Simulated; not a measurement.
Trial inputs on MgS

The reference input for the program (plane-wave DFT with PAW):

```yaml
crystal:
  lattice:
    - [0.0, 2.8331200468, 2.8331200468]
    - [2.8331200468, 0.0, 2.8331200468]
    - [2.8331200468, 2.8331200468, 0.0]
  atoms:
    - { symbol: Mg, position: [0.0, 0.0, 0.0] }
    - { symbol: S, position: [0.75, 0.75, 0.75] }
basis:
  ecutwfc: 420
kpoints:
  mp_grid: { grid: [8, 8, 8] }
hamiltonian:
  xc: pbe
scf:
  occupations: { method: gaussian, width: 0.1 }
output:
  forces: true
  stress: true
  eigenvalues: true
```

Command:

```bash
dft run input.yaml --threads 1 --pin off --max-ram 1331MiB --backend cpu --events-out ev --progress --plain --runs-dir out
```

The run converges in 6 SCF iterations on 29 irreducible k-points: pressure 0.94 GPa, gap on the sampled k-points 3.45 eV.

These settings were drawn at random to show what each does; none of the numbers is a converged property of the crystal. Each trial's input is given as a difference from the reference's; energies are extrapolated to zero smearing where there is one, and pressure is positive in compression. Charged cells sit in a uniform background, and their pressures hang on that convention.

Trial 1:

```diff
+total_charge: 0.1
 kpoints:
-  mp_grid: { grid: [8, 8, 8] }
+  mp_grid: { grid: [7, 3, 2] }
 hamiltonian:
+  dispersion: d4
 scf:
-  occupations: { method: gaussian, width: 0.1 }
+  occupations: { method: tetrahedron_uncorrected }
+  max_iter: 100
```

The run converges in 7 SCF iterations on 22 irreducible k-points: pressure 0.53 GPa (with the neutralising background of the charged cell), largest force 0.011 eV/Å, no gap. It warns that the printed bands weren't solved further after the SCF; that the mesh lowers the symmetry.

Trial 2 (atoms moved):

```diff
 crystal:
   atoms:
-    - { symbol: Mg, position: [0.0, 0.0, 0.0] }
-    - { symbol: S, position: [0.75, 0.75, 0.75] }
+    - { symbol: Mg, position: [-0.100802195, -0.0014748148, 0.0054485237] }
+    - { symbol: S, position: [0.7069019264, 0.7119608131, 0.7144955754] }
 scf:
-  occupations: { method: gaussian, width: 0.1 }
+  occupations: { method: tetrahedron }
```

The run converges in 5 SCF iterations on 260 irreducible k-points: energy 69.3 meV per atom above the reference, pressure 2.15 GPa, largest force 1.165 eV/Å, gap on the sampled k-points 3.15 eV. It warns that the printed bands weren't solved further after the SCF; that forces and stress under tetrahedra may miss the energy's slope.

Trial 3:

```diff
 kpoints:
-  mp_grid: { grid: [8, 8, 8] }
+  mp_grid: { grid: [9, 1, 3] }
 scf:
-  occupations: { method: gaussian, width: 0.1 }
+  occupations: { method: fermi_dirac, width: "1000 K" }
+  eigensolver: { mixed_precision: false }
+  max_iter: 53
+dielectric:
+  field_mesh: kpoints
```

The program refuses the input:

```text
Error: dielectric: with output.stress: true / relax.cell: / md.ensemble: npt_langevin / elastic: — a dielectric run assembles no stress — the request is not carried onto its reference SCF, so the run would end without the tensor the deck asked for; drop the stress request and compute the stress in a separate scf run of the same crystal
```

Next try, with these keys changed back:

```diff
-dielectric:
-  field_mesh: kpoints
```

The run converges in 6 SCF iterations on 14 irreducible k-points: energy 573 meV per atom above the reference, pressure 4.87 GPa, largest force 0.253 eV/Å, gap on the sampled k-points 3.30 eV. It warns that the mesh lowers the symmetry.

Trial 4:

```diff
 kpoints:
-  mp_grid: { grid: [8, 8, 8] }
+  mp_grid: { grid: [1, 4, 8] }
 scf:
-  occupations: { method: gaussian, width: 0.1 }
+  occupations: { method: fixed }
```

The run converges in 6 SCF iterations on 18 irreducible k-points: energy 558 meV per atom above the reference, pressure 4.80 GPa, largest force 0.258 eV/Å, gap on the sampled k-points 3.30 eV. It warns that the mesh lowers the symmetry.

Trial 5:

```diff
 hamiltonian:
-  xc: pbe
+  xc: lda
+  dispersion: d4
 scf:
-  occupations: { method: gaussian, width: 0.1 }
+  occupations: { method: methfessel_paxton, width: 0.0018 }
```

The run converges in 6 SCF iterations on 29 irreducible k-points: pressure -4.02 GPa, gap on the sampled k-points 3.17 eV. It warns that the dispersion damping is borrowed from another functional.

Trial 6:

```diff
 crystal:
   atoms:
-    - { symbol: S, position: [0.75, 0.75, 0.75] }
+    - { symbol: S, position: [0.75, 0.75, 0.75], spin: 5.0 }
 basis:
-  ecutwfc: 420
+  ecutwfc: "30 Ry"
 kpoints:
-  mp_grid: { grid: [8, 8, 8] }
+  mp_grid: { grid: [2, 2, 2] }
 hamiltonian:
-  xc: pbe
+  xc: lda
 scf:
+  lower_state_search: "off"
 output:
+  populations: true
+magnetization:
+  spin_polarized: true
```

The run converges in 15 SCF iterations on 3 irreducible k-points: pressure 1.02 GPa, gap on the sampled k-points 3.00 eV, cell moment 0.00 μB. It warns that the cutoff lies under the recommended one, 420 eV for these potentials; that the starting moments were lost.

Trial 7 (strained):

```diff
 crystal:
   lattice:
-    - [0.0, 2.8331200468, 2.8331200468]
-    - [2.8331200468, 0.0, 2.8331200468]
-    - [2.8331200468, 2.8331200468, 0.0]
+    - [0.1325989653, 2.9221086337, 2.9181702012]
+    - [3.022630728, 0.1522409848, 2.8985281817]
+    - [3.0678139713, 2.9476498574, 0.1070577415]
 basis:
-  ecutwfc: 420
+  ecutwfc: "31 Ry"
 kpoints:
-  mp_grid: { grid: [8, 8, 8] }
+  mp_grid: { grid: [4, 4, 4] }
 hamiltonian:
-  xc: pbe
+  xc: pw92
 output:
-  eigenvalues: true
+  eigenvalues: false
```

The run converges in 6 SCF iterations on 36 irreducible k-points: pressure -4.82 GPa, largest force 0.222 eV/Å.

Trial 8:

```diff
 basis:
-  ecutwfc: 420
+  ecutwfc: 440
 kpoints:
-  mp_grid: { grid: [8, 8, 8] }
+  mp_grid: { grid: [2, 2, 2], shift: [0.22, 0.06, 0.09] }
 hamiltonian:
-  xc: pbe
+  xc: rpbe
 scf:
-  occupations: { method: gaussian, width: 0.1 }
+  occupations: { method: fixed }
+  n_extra_bands: 5
+  max_iter: 79
+relax:
+  adjacent_minimum: "off"
+  f_tol: tight
```

The program refuses the input:

```text
Error: YAML parse error: error: line 25 column 10: expected `<number> [<unit>]`, got `tight`
```

Next try, with these keys changed back:

```diff
-relax:
-  adjacent_minimum: "off"
-  f_tol: tight
```

The run converges in 6 SCF iterations on 8 irreducible k-points: pressure 4.73 GPa, largest force 0.029 eV/Å, gap on the sampled k-points 4.07 eV. It warns that the mesh lowers the symmetry. Forces of RPBE on these PAW sets can be off by 10 %.

Wall time of the runs with 2 atoms in the input, where recorded: RPBE single point, 1.5 s; PBE single point (4 runs), 1.4 to 19 s each; LDA single point (2 runs), 2.1 to 3.3 s each; LDA+D4 single point, 2.8 s; PBE+D4 single point, 3.2 s. They ran on one thread (processor not recorded). Each time covers all that its run computed. The program was a development build.
